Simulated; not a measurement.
BaO (P6_3/mmc) from a database of computed structures was relaxed with 5 functionals in a PAW code, cell and atoms free, the symmetry of the start kept (meshes: PBE 12×12×4, r2SCAN 12×12×4, PBEsol 12×12×4, LDA 12×12×4, HSE06 6×6×2). No spin polarisation and no zero-point or thermal motion.

The HSE06 result:
```yaml
crystal:
  lattice:
    - [3.78142, 0.00000, 0.00000]
    - [-1.89071, 3.27480, 0.00000]
    - [0.00000, 0.00000, 6.59824]
  atoms:
    - { symbol: Ba, position: [0.33333, 0.66667, 0.25000] }
    - { symbol: Ba, position: [0.66667, 0.33333, 0.75000] }
    - { symbol: O, position: [0.00000, 0.00000, 0.50000] }
    - { symbol: O, position: [0.00000, 0.00000, 0.00000] }
```

Space group P6_3/mmc (No. 194), hexagonal; a = 3.781 Å, c = 6.598 Å in the conventional setting, 20.43 Å³ an atom. Around Ba lie 6 O at 2.74 Å; around O lie 6 Ba at 2.74 Å.

(1) What lattice does PBEsol give?

(2) What lattice does LDA give?

(3) Held at the r2SCAN cell, what mean stress do LDA and PBE find, and does its sign point to their own minimum?

## Answers

(1) a = 3.746 Å, c = 6.538 Å; the volume differs by -2.7 % from HSE06's. Ba has 6 O at 2.71 Å; O has 6 Ba at 2.71 Å.

(2) a = 3.703 Å, c = 6.472 Å; the volume differs by -5.9 % from HSE06's. Ba is surrounded by 6 O at 2.68 Å; O is surrounded by 6 Ba at 2.68 Å.

(3) Yes. LDA -4.86 GPa, and its relaxed volume is -6.4 % from r2SCAN's; PBE +1.22 GPa, and its relaxed volume is +1.8 % from r2SCAN's. Compression counts positive, so a positive stress asks for a larger cell.

Wall time of the runs with 4 atoms in the input: LDA single point, 3.1 s; PBE band structure, 4.1 s; PBE relaxation, 8.8 s; LDA relaxation, 15 s; PBEsol relaxation, 20 s; r2SCAN relaxation, 29 s; HSE06 relaxation, 64 s. They ran on 2 threads of Arm Neoverse V2. This isn't a like-for-like benchmark. The hosts were shared, so the times are rough. The program was a development build.
